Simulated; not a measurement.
# TiS (P-6m2): convergence with wavefunction cutoff

Aim: find how far wavefunction cutoff must go before the results for TiS settle, at PBE+U. This setting moves, with any that are tied to it; all else stays.

Everything below comes from runs of the program. Logs are shortened: lines on timing, memory, paths and dates and some standing lists are left out, and cuts for length are marked.

**1. The structure**

The structure is hexagonal, space group P-6m2 (No. 187). The conventional cell has a = 3.267 Å, b = 3.267 Å, c = 3.217 Å, α = 90.00°, β = 90.00°, γ = 120.00°. Around Ti (site symmetry -6m2) lie 6 S at 2.48 Å. Around S (site symmetry -6m2) lie 6 Ti at 2.48 Å.

The cell comes from a database or a generator and needn't be the stable form of this composition.

**2. With wavefunction cutoff 400 eV**

Input file input.yaml:

```yaml
crystal:
  lattice:
    - [3.2671707815, 0.0, 0.0]
    - [-1.6335853908, 2.8294528953, 0.0]
    - [0.0, 0.0, 3.21706211]
  atoms:
    - { symbol: Ti, position: [0.6666666667, 0.3333333333, 0.0] }
    - { symbol: S, position: [0.0, 0.0, 0.5] }
hamiltonian:
  xc: pbe
  pseudopotentials: { kind: nc }
  hubbard: { sites: [{ species: Ti, l: d, u_eff: 3.0 }] }
kpoints:
  mp_grid: { grid: [8, 8, 7] }
scf:
  occupations: { method: cold, width: 0.1 }
output:
  forces: true
  stress: true
  eigenvalues: true
basis:
  ecutwfc: "400 eV"
```

Potentials or basis: NC with PseudoDojo standard (PBE files).

Launch:

```sh
$ dft run input.yaml --threads 2 --pin off --max-ram 5632MiB --backend cpu --events-out ev --progress --plain --runs-dir out
```

It took 1.9 s on 2 threads of Intel Xeon at 2.50GHz (Skylake/Cascade Lake), shared host; peak memory 0.28 GiB.

Results:

```yaml
Free_energy: -1905.4500 eV
Pressure: 6.6 GPa
Band_gap_on_the_k_mesh: none (metal or under the smearing width)
```

**3. With wavefunction cutoff 500 eV**

input.yaml: that of step 2 with these lines changed.

```diff
@@ -21,2 +21,2 @@
 basis:
-  ecutwfc: "400 eV"
+  ecutwfc: "500 eV"
```

Potentials or basis: NC with PseudoDojo standard (PBE files).

Launch:

```sh
$ dft run input.yaml --threads 2 --pin off --max-ram 5632MiB --backend cpu --events-out ev --progress --plain --runs-dir out
```

Run time: 2.3 s. Hardware: 2 threads of Intel Xeon at 2.50GHz (Skylake/Cascade Lake), shared host; peak memory 0.29 GiB.

What came out:

```
Free energy            : -1911.4514 eV
Pressure               : -3.1 GPa
Band gap on the k mesh : none (metal or under the smearing width)
```

**4. With wavefunction cutoff 600 eV**

input.yaml: that of step 3 with these lines changed.

```diff
@@ -21,2 +21,2 @@
 basis:
-  ecutwfc: "500 eV"
+  ecutwfc: "600 eV"
```

Launch:

```sh
$ dft run input.yaml --threads 2 --pin off --max-ram 5632MiB --backend cpu --events-out ev --progress --plain --runs-dir out
```

Run time: 2.8 s. Hardware: 2 threads of Intel Xeon at 2.50GHz (Skylake/Cascade Lake), shared host; peak memory 0.32 GiB.

What came out:

- Free energy: -1914.9800 eV
- Pressure: 2.6 GPa
- Band gap on the k mesh: none (metal or under the smearing width)

**5. With wavefunction cutoff 700 eV**

input.yaml: that of step 4 with these lines changed.

```diff
@@ -21,2 +21,2 @@
 basis:
-  ecutwfc: "600 eV"
+  ecutwfc: "700 eV"
```

Launch:

```sh
$ dft run input.yaml --threads 2 --pin off --max-ram 5632MiB --backend cpu --events-out ev --progress --plain --runs-dir out
```

Run time: 3.9 s. Hardware: 2 threads of Intel Xeon at 2.50GHz (Skylake/Cascade Lake), shared host; peak memory 0.34 GiB.

What came out:

```yaml
Free_energy: -1916.6383 eV
Pressure: 4.7 GPa
Band_gap_on_the_k_mesh: none (metal or under the smearing width)
```

**6. With wavefunction cutoff 850 eV**

input.yaml: that of step 5 with these lines changed.

```diff
@@ -21,2 +21,2 @@
 basis:
-  ecutwfc: "700 eV"
+  ecutwfc: "850 eV"
```

Potentials or basis: NC with PseudoDojo standard (PBE files).

Launch:

```sh
$ dft run input.yaml --threads 2 --pin off --max-ram 5632MiB --backend cpu --events-out ev --progress --plain --runs-dir out
```

It took 4.4 s on 2 threads of Intel Xeon at 2.50GHz (Skylake/Cascade Lake), shared host; peak memory 0.36 GiB.

The run converged. Its results:

```yaml
Free_energy: -1917.5025 eV
Pressure: 4.0 GPa
Band_gap_on_the_k_mesh: none (metal or under the smearing width)
```

**7. With wavefunction cutoff 1000 eV**

input.yaml: that of step 6 with these lines changed.

```diff
@@ -21,2 +21,2 @@
 basis:
-  ecutwfc: "850 eV"
+  ecutwfc: "1000 eV"
```

Launch:

```sh
$ dft run input.yaml --threads 2 --pin off --max-ram 5632MiB --backend cpu --events-out ev --progress --plain --runs-dir out
```

Wall time 6.4 s (2 threads of Intel Xeon at 2.50GHz (Skylake/Cascade Lake), shared host); peak memory 0.39 GiB.

Results (log left out):

```
Free energy            : -1917.6147 eV
Pressure               : 4.3 GPa
Band gap on the k mesh : none (metal or under the smearing width)
```

**8. With wavefunction cutoff 1200 eV**

input.yaml: that of step 7 with these lines changed.

```diff
@@ -21,2 +21,2 @@
 basis:
-  ecutwfc: "1000 eV"
+  ecutwfc: "1200 eV"
```

Launch:

```sh
$ dft run input.yaml --threads 2 --pin off --max-ram 5632MiB --backend cpu --events-out ev --progress --plain --runs-dir out
```

Wall time 7.1 s (2 threads of Intel Xeon at 2.50GHz (Skylake/Cascade Lake), shared host); peak memory 0.42 GiB.

It converged, with:

```yaml
Free_energy: -1917.6215 eV
Pressure: 4.3 GPa
Band_gap_on_the_k_mesh: none (metal or under the smearing width)
```

**9. With wavefunction cutoff 1400 eV**

input.yaml: that of step 8 with these lines changed.

```diff
@@ -21,2 +21,2 @@
 basis:
-  ecutwfc: "1200 eV"
+  ecutwfc: "1400 eV"
```

Potentials or basis: NC with PseudoDojo standard (PBE files).

Launch:

```sh
$ dft run input.yaml --threads 2 --pin off --max-ram 5632MiB --backend cpu --events-out ev --progress --plain --runs-dir out
```

Run time: 8.7 s. Hardware: 2 threads of Intel Xeon at 2.50GHz (Skylake/Cascade Lake), shared host; peak memory 0.44 GiB.

The run converged. Its results:

| Item | Value |
| --- | --- |
| Free energy | -1917.6217 eV |
| Pressure | 4.3 GPa |
| Band gap on the k mesh | none (metal or under the smearing width) |

**10. With wavefunction cutoff 1700 eV**

input.yaml: that of step 9 with these lines changed.

```diff
@@ -21,2 +21,2 @@
 basis:
-  ecutwfc: "1400 eV"
+  ecutwfc: "1700 eV"
```

Potentials or basis: NC with PseudoDojo standard (PBE files).

Launch:

```sh
$ dft run input.yaml --threads 2 --pin off --max-ram 5632MiB --backend cpu --events-out ev --progress --plain --runs-dir out
```

The program printed:

```text
Warning: RAYON_NUM_THREADS=2 ignored (pool sized by the plan → 2); use --threads N
Engine: dft, x86_64-unknown-linux-gnu
Pseudopotentials: kind: nc
Pseudopotential: Ti, nc, valence charge 12, recommended cutoff 1155 eV (normal), Ti.nc.paw
Pseudopotential: S, nc, valence charge 6, recommended cutoff 770 eV (normal), S.nc.paw (PseudoDojo's, or run here from an input of PseudoDojo's: the run reads no file of this project's for it)
Functional definition: PBE
  parameter kappa = 0.804
  parameter beta = 0.06672455060314922
  exchange = pbe_x(kappa = kappa, mu = beta*pi^2/3)
  correlation = pbe_c(beta = beta)
Crystal: 2 atoms, lattice volume = 29.740 Å³
Basis set: ecut = 1700 eV, 4689 PW (Γ), exchange–correlation on 90×90×90 points (8 copies of the dense FFT grid, shifted against one another)
Bands: 13, of which v1, the nominal top of the filled ones, is band 9 counted from 1 (8 counted from 0)
Symmetry: 12 space group operations
Space group: P-6m2 (ITA 187), of the structure as read, at distance tolerance 3.1e-5 Å
k-points: 40 of 448 (time reversal used)
Non-local potential: Ti, projectors of the file, l = 0: 2, l = 1: 2, l = 2: 2
Non-local potential: S, projectors of the file, l = 0: 2, l = 1: 2, l = 2: 2
Initial density: superposition of atomic densities (chi_scale 0.1, normalization cell, long waves kept (reshape's long-wave potential 0.00 eV rms))
Initial wavefunctions: pseudopotential atomic-orbital guess
Functional: x = pbe(κ = 0.804, μ = 0.2195149727645171), c = pbe(β = 0.06672455060314922)
iter 1 solved again at ethr=1.21e-3 eV; its pass at ethr=3.10e-3 eV (dr2=2.19e-1 eV) is discarded
SCF iter   1: F=—  HF=-1917.457514 eV  |F-HF|=—  |Δ(HF+E_count)|=         —  Δρ=3.29e-2  dr2=2.22e-1  ethr=1.21e-3  ⟨swp⟩=1.4  Hψ=4581  notcnv=0
preconditioner: auto → none  [metal: Δε(μ)=0.028 eV  Ē_g=8.010 eV  σ=0.100 eV  W_gap=0.17  n_scr=8 (ndim 8)  ℏωp=21.5 eV  f_vac=0.000  D(μ)=0.55/eV (n_scr^D=0)  sad-step TF]
SCF iter   2: F=—  HF=-1917.580032 eV  |F-HF|=—  |Δ(HF+E_count)|=   1.23e-1  S|Δr|=    0.00e0  Δρ=2.06e-2  dr2=8.80e-2  ethr=1.21e-3  ⟨swp⟩=2.6  Hψ=674  notcnv=0
SCF iter   3: F=—  HF=-1917.621095 eV  |F-HF|=—  |Δ(HF+E_count)|=   4.11e-2  S|Δr|=    0.00e0  Δρ=3.99e-3  dr2=1.76e-3  ethr=4.89e-4  ⟨swp⟩=2.5  Hψ=916  notcnv=0
SCF iter   4: F=—  HF=-1917.622240 eV  |F-HF|=—  |Δ(HF+E_count)|=   1.15e-3  S|Δr|=    0.00e0  Δρ=2.49e-3  dr2=1.83e-3  ethr=9.77e-6  ⟨swp⟩=3.3  Hψ=1339  notcnv=0
SCF iter   5: F=—  HF=-1917.622321 eV  |F-HF|=—  |Δ(HF+E_count)|=   8.12e-5  S|Δr|=    0.00e0  Δρ=2.13e-3  dr2=1.61e-3  ethr=9.77e-6  ⟨swp⟩=2.0  Hψ=914  notcnv=0
SCF iter   6: F=—  HF=-1917.622048 eV  |F-HF|=—  |Δ(HF+E_count)|=   2.73e-4  S|Δr|=    0.00e0  Δρ=8.49e-4  dr2=2.24e-4  ethr=8.92e-6  ⟨swp⟩=1.9  Hψ=670  notcnv=0
SCF iter   7: F=—  HF=-1917.622014 eV  |F-HF|=—  |Δ(HF+E_count)|=   3.46e-5  S|Δr|=    0.00e0  Δρ=2.56e-4  dr2=2.41e-5  ethr=1.25e-6  ⟨swp⟩=2.9  Hψ=913  notcnv=0
SCF iter   8: F=—  HF=-1917.621962 eV  |F-HF|=—  |Δ(HF+E_count)|=   5.18e-5  S|Δr|=    0.00e0  Δρ=5.06e-5  dr2=8.58e-7  ethr=1.34e-7  ⟨swp⟩=2.6  Hψ=771  notcnv=0
SCF iter   9: F=-1917.621962 eV  HF=-1917.621962 eV  |F-HF|=5.32e-9  |Δ(HF+E_count)|=   1.09e-7  S|Δr|=    0.00e0  Δρ=5.79e-6  dr2=7.90e-9  ethr=5.56e-10  ⟨swp⟩=6.4  Hψ=3325  notcnv=0
SCF 1 converged in 9 iterations: F = -1917.621962 eV  dr2 = 7.90e-9
SCF converged after 9 iterations
Stability not checked: this state was not tested for a lower state beside it, because cold or Methfessel-Paxton smearing, or corrected tetrahedra, fill the levels in a way that the test cannot read (fill_not_monotonic; see scf.lower_state_search)
Free energy (F): -1917.621962 eV
Harris-Foulkes:  -1917.621962 eV  (|F-HF|=5.32e-9)
Internal energy: -1917.621339 eV  (E = F + TS)
E sigma→0 (E₀):  -1917.621754 eV
Entropy (-TS):   -0.000622 eV (-0.311 meV/atom)
Fermi energy:    13.959957 eV
Step filling:    the computed levels leave a gap of 0.0905 eV = 0.9 smearing widths at the electron count; against every level under it full and every level over it empty, smearing changes F+E_penalty+E_count by -0.135 meV and its σ→0 estimate by +0.072 meV
--- Per-component energies (eV) ---
  E_band       = -131.375021
  E_kinetic    = 757.431675
  E_local      = -1347.251779  (includes V_loc(G=0)·N_el)
  E_nonlocal   = 49.735099
  E_hartree    = 379.507194
  E_xc         = -326.081634
  E_vxc        = -351.951811  (∫ρ·V_xc dr)
  E_hubbard    = 3.061325  (on-site DFT+U / exact-exchange correction)
  E_vhub       = 1.645289  (the Hubbard potential's part of the band-sum identity)
  E_ewald      = -1434.023219
  E_smearing   = -0.000622  (= −TS)
  E_closure    = 0.000000  (closes the sum)
  Σ components = -1917.621962   (vs F -1917.621962, Δ=0.00e0)
--- Forces (eV/Å), atoms counted from 1 ---
  atom   1  Ti    -0.00000000     0.00000000     0.00000000
  atom   2  S      0.00000000     0.00000000    -0.00000000
  max |Σ_I F_I| component: 1.85e-16 eV/Å
--- Stress (GPa, compression-positive) ---
        4.361570       0.000000      -0.000000
        0.000000       4.361570       0.000000
       -0.000000       0.000000       4.127203
  P = ⅓ Tr σ = 4.2834 GPa (42.834 kbar)
--- Band table (eV; the first three rows and the last of 40) ---
  k-point 0: bands = ["-44.0198", "-20.3196", "-20.1525", "-20.1525", "-2.0389", "10.6415", "10.6415", "10.9694", "11.6211", "15.4955", "15.4955", "16.3732", "16.3732"]
  k-point 1: bands = ["-44.0171", "-20.3540", "-20.1495", "-20.1495", "-1.8203", "9.2668", "10.7611", "10.7611", "12.8889", "14.8060", "14.8060", "16.7572", "16.7572"]
  k-point 2: bands = ["-44.0106", "-20.4307", "-20.1428", "-20.1428", "-1.2595", "7.2848", "11.0436", "11.0436", "14.0773", "14.0773", "14.1791", "16.5653", "16.5653"]
  k-point 39: bands = ["-43.9841", "-20.4364", "-20.2873", "-20.2348", "0.4036", "7.5175", "7.6746", "8.9300", "13.5604", "15.6950", "16.3541", "16.6188", "17.5575"]
Occupation matrices written to <dir>
```

It took 12 s on 2 threads of Intel Xeon at 2.50GHz (Skylake/Cascade Lake), shared host; peak memory 0.46 GiB.

Results:

```yaml
Free_energy: -1917.6220 eV
Pressure: 4.3 GPa
Band_gap_on_the_k_mesh: none (metal or under the smearing width)
```

**11. The series at a glance**

```
wavefunction cutoff  energy less the tightest run, at zero smearing (meV/atom)  pressure (GPa)  SCF cycles  CPU time (s)  peak memory (GiB)
             400 eV                                                    6085.86            6.60           8           3.2               0.28
             500 eV                                                    3085.13           -3.14           8             4               0.29
             600 eV                                                    1321.03            2.61           8           5.2               0.32
             700 eV                                                     491.86            4.74           8           7.2               0.34
             850 eV                                                      59.75            3.99           8           7.5               0.36
            1000 eV                                                       3.64            4.32           9            11               0.39
            1200 eV                                                       0.25            4.29           9            13               0.42
            1400 eV                                                       0.14            4.28           9            16               0.44
            1700 eV                                                       0.00            4.28           9            22               0.46
```

Against the tightest run, the energy stays within 1 meV/atom from 1200 eV on; the pressure stays within 0.1 GPa from 1000 eV on. The tightest run that finished is the yardstick and may itself not be fully converged.

Caveats: U without spin polarisation on a metal has little footing.
